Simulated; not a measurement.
# Calculated with an electronic-structure code: LaAs, settings compared

Run with:

```bash
dft run input.yaml --threads 1 --pin off --max-ram 2560MiB --backend cpu --events-out ev --progress --plain --runs-dir out
```

input.yaml:

```yaml
crystal:
  lattice:
    - [0.0, 3.086097, 3.086097]
    - [3.086097, 0.0, 3.086097]
    - [3.086097, 3.086097, 0.0]
  atoms:
    - { symbol: As, position: [0.0, 0.0, 0.0] }
    - { symbol: La, position: [0.5, 0.5, 0.5] }
  symmetry: { tolerance: 0.0003 }
kpoints:
  mp_grid: { grid: [5, 5, 5], shift: [0, 0, 0] }
magnetization:
  spin_polarized: false
scf:
  occupations: { method: fermi_dirac, width: 0.0458 }
hamiltonian:
  pseudopotentials: { kind: paw }
  xc: r2scan
basis:
  ecutwfc: 500
output:
  forces: true
  stress: true
  eigenvalues: true
```

Origin of the cell: a database entry, scaled a little.

Output of this run (shortened):

```
Pseudopotentials: kind: paw
Pseudopotential: As, paw, valence charge 15, recommended cutoff 500 eV (meta_gga), As.paw
Pseudopotential: La, paw, valence charge 11, recommended cutoff 500 eV (meta_gga), La.paw
Functional definition: r2SCAN
  exchange = r2scan_x(k0 = k0, k1 = k1, a1 = a1)
  correlation = r2scan_c
Crystal: 2 atoms, lattice volume = 58.784 Å³
Basis set: ecut = 500 eV, 1459 PW (Γ), exchange–correlation on 128×128×128 points (64 copies of the dense FFT grid, shifted against one another)
Bands: 17, of which v1, the nominal top of the filled ones, is band 13 counted from 1 (12 counted from 0)
Symmetry: 48 space group operations
Space group: Fm-3m (ITA 225), of the structure as read, at distance tolerance 1.2e-3 Å
[… 7 lines left out …]
Initial density: superposition of atomic densities (neutral atoms: chi_scale 0, normalization atom), corrected by the library's trained network
Functional: x = r2scan, c = r2scan; τ floored in thin density (d = 2e-4 eV/Å³)
SCF iter   1: F=—  HF=-11132.902298 eV  Δρ=9.73e-3  dr2=1.28e-1  dr2_τ=6.93e-3
SCF iter   2: F=—  HF=-11132.916746 eV  Δρ=3.80e-3  dr2=1.53e-2  dr2_τ=1.84e-3
SCF iter   3: F=—  HF=-11132.912079 eV  Δρ=1.39e-3  dr2=8.50e-4  dr2_τ=2.56e-5
SCF iter   4: F=—  HF=-11132.912417 eV  Δρ=3.26e-4  dr2=9.79e-5  dr2_τ=2.59e-6
SCF iter   5: F=—  HF=-11132.912393 eV  Δρ=1.02e-4  dr2=1.19e-5  dr2_τ=7.60e-8
SCF iter   6: F=—  HF=-11132.912390 eV  Δρ=1.62e-5  dr2=3.17e-7  dr2_τ=7.11e-9
SCF iter   7: F=-11132.912390 eV  HF=-11132.912390 eV  Δρ=2.66e-6  dr2=4.15e-9  dr2_τ=1.92e-10
SCF 1 converged in 7 iterations: F = -11132.912390 eV  dr2 = 4.15e-9
SCF converged after 7 iterations
Free energy (F): -11132.912390 eV
Harris-Foulkes:  -11132.912390 eV  (|F-HF|=1.81e-9)
Internal energy: -11132.909680 eV  (E = F + TS)
E sigma→0 (E₀):  -11132.911035 eV
Entropy (-TS):   -0.002711 eV (-1.355 meV/atom)
Fermi energy:    9.920093 eV
--- Per-component energies (eV) ---
  E_band       = -283.554857
  E_kinetic    = 295.337095
  E_local      = -2249.480972  (includes V_loc(G=0)·N_el)
  E_nonlocal   = -575.970466
  E_hartree    = 1161.480617
  E_xc         = -207.334816
  E_vxc        = -245.536697  (∫ρ·V_xc dr)
  E_paw        = -7285.586517  (= ΣΔE_a)
  E_vpaw       = 156.829494  (= ΣTr[D̂ρ^β])
  E_aug_tail   = -0.000008  (compensation charges beyond the density's cutoff)
  E_vtau       = 12.304290  (kinetic-family band-sum trace: ∫τ·v_τ [+ j·A + Jᵃ·Aᵃ] dr)
  E_ewald      = -2269.965719
  E_core_change = -1.388895  (= ΣΔE_core)
  E_smearing   = -0.002711  (= −TS)
  Σ components = -11132.912390   (vs F -11132.912390, Δ=0.00e0)
--- Forces (eV/Å), atoms counted from 1 ---
  atom   1  As    -0.000000     0.000000     0.000000
  atom   2  La     0.000000    -0.000000     0.000000
  max |Σ_I F_I| component: 0.0 eV/Å
--- Stress (GPa, compression-positive) ---
        1.189685       0.000000      -0.000000
       -0.000000       1.189685      -0.000000
        0.000000      -0.000000       1.189685
  P = ⅓ Tr σ = 1.1897 GPa (11.897 kbar)
```

The same input was run again with these changes:

1. `scf.eigensolver.kind` default → davidson
2. `scf.occupations.width` 0.0458 → default; `scf.occupations.method` fermi_dirac → tetrahedron; `scf.convergence.dr2_threshold` default → 1.0e-08
3. `scf.occupations.method` fermi_dirac → gaussian; `scf.occupations.width` 0.0458 → 0.1; `kpoints.mp_grid.shift` [0, 0, 0] → [0.5, 0.5, 0.5]; `basis.ecutwfc` 500 → "250 eV"
4. `scf.occupations` { method: fermi_dirac, width: 0.0458 } → { method: fixed }; `scf.max_iter` default → 50

| run | end | SCF iterations | P (GPa) | max force component (eV/Å) | moment (μB) | ΔE(σ→0) (meV/atom) |
| --- | --- | --- | --- | --- | --- | --- |
| base | converged | 7 | 1.19 | 0.000 | – | 0 |
| 1 | converged | 8 | 1.19 | 0.000 | – | 0.00 |
| 2 | converged | 7 | 1.26 | 0.000 | – | -0.13 |
| 3 | converged | 7 | 1.08 | 0.000 | – | 496.79 |
| 4 | converged | 7 | 1.26 | 0.000 | – | -0.13 |

Energies are compared only where functional, datasets, charge and starting cell are the same.

Not properties of the system: run 3 (too coarse or loose: `basis.ecutwfc` = "250 eV").

Caveats of the base run: no spin-orbit coupling, though heavy elements are present; the k mesh is coarse if the cell is a metal.

Run 2: forces and stress under tetrahedra may miss the slope of the energy.
Run 3: the cutoff lies below the datasets' advice; the k mesh keeps only part of the crystal's symmetry.

The base run took 2.2 s on 1 thread of Intel(R) Xeon(R) Platinum 8488C (Sapphire Rapids) (shared host), peak memory 0.49 GiB, from the program's own first density.
